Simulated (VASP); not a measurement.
# Band structure: which plane-wave cutoff (eV) is enough?

VASP 6.6.1, band structure. Wanted: band energies at the path's corners within 0.1 eV.

Each entry is the loosest tested value from which on all tighter ones lie within half of the tolerance of the tightest run of that material's series.

| Material | Functional | Plane-wave cutoff (eV) |
|---|---|---|
| Ir (Fm-3m) | PBEsol | 210 |
| W (Im-3m) | PBEsol | 220 |
| Hf (Im-3m) | LDA | 220 |
| Au (Im-3m) | RPBE | 230 |
| Nb (Im-3m) | r2SCAN | 300 |
| Nb (Im-3m) | revPBE | 340 |
| CoO (Fm-3m) | PBE+U | 400 |
| Ti (Fm-3m) | RPBE | 440 |

Time and hardware: 8 timed runs behind this needed 3.6 to 99 min of wall time each (median 9.7 min), on 1 to 2 MPI ranks of various AMD EPYC and Intel Xeon processors. The hosts were shared, so the times are rough.
